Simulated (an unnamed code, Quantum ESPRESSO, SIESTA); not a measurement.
## TiAs: programs and potentials compared

```
CELL_PARAMETERS angstrom
3.68019 0.00000 0.00000
-1.84009 3.18714 0.00000
0.00000 0.00000 6.02367
ATOMIC_POSITIONS crystal
As 0.33333 0.66667 0.25000
As 0.66667 0.33333 0.75000
Ti 0.00000 0.00000 0.00000
Ti 0.00000 0.00000 0.50000
```

The cell is a database's computed one, not the measured one.

Alike in all runs: task band structure; functional LDA; k mesh 8 × 8 × 5; occupations fermi-dirac, width 0.05 eV; no spin polarisation; no spin-orbit coupling. LDA stands for any of its common fits. Pressure is positive in compression and, in plane waves, holds the error of the finite cutoff.

```csv
program and potentials,plane-wave cutoff (eV),notes,pressure (GPa)
"SIESTA, files PseudoDojo sr-lda-0.4.1-standard, DZP (energy shift 0.003 Ry; two zetas on semicore shells)",-,atomic basis; 13.5 valence electrons an atom on average,-5.14
"Quantum ESPRESSO, GBRV 1.5 LDA",612,8.5 valence electrons an atom on average,?
"unnamed code, all-electron LAPW, scalar-relativistic",-,-,-6.74
```

Question: Estimate from the other rows what the run with Quantum ESPRESSO, GBRV 1.5 LDA gave.

Answer: Pressure -6.31 GPa. The other rows, which needn't bracket it: pressure -6.74 to -5.14.

Wall times with 4 atoms in the input: LDA band structure in the unnamed code, 39 s on 2 threads of AMD EPYC 7R43 (Zen 3). Each time covers all that its run computed. The hosts were shared, and the unnamed code was a development build. Quantum ESPRESSO was version 7.5.
